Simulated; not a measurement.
**Li3Sb: equation of state with LDA**

Li3Sb:

```
Sb Li
1.0
     0.00000    3.27246    3.27246
     3.27246    0.00000    3.27246
     3.27246    3.27246    0.00000
Sb Li
1 3
Direct
  0.00000 0.00000 0.00000
  0.25000 0.25000 0.25000
  0.75000 0.75000 0.75000
  0.50000 0.50000 0.50000
```

The cell comes from a database or a generator and needn't be the stable form of this composition.

```json
{"Program": "unnamed code", "Task": "equation of state", "Functional": "LDA", "Potentials or basis": "built-in PAW", "Cutoff": "420 eV", "Density cutoff": "1680 eV", "k mesh": "7 × 7 × 7", "Occupations": "fermi-dirac, width 0.05 eV", "Spin": "no spin polarisation"}
```

* Equilibrium volume: 16.24 Å³/atom (rough: see the caveat)
* Bulk modulus: 37 GPa (rough)

Energy against volume, from the lowest point:
| volume (Å³/atom) | energy (meV/atom) |
| --- | --- |
| 16.471 | 0.00 |
| 16.822 | 1.92 |
| 17.172 | 5.31 |
| 17.522 | 10.02 |
| 17.873 | 15.93 |
| 18.223 | 22.91 |
| 18.574 | 30.85 |

All runs of the series together: 12 s on 2 threads of Arm Neoverse N1, on a shared host.

Caveat: the minimum lies near or beyond the end of the volumes run. The run has no spin-orbit coupling, so splittings on Sb are missing.
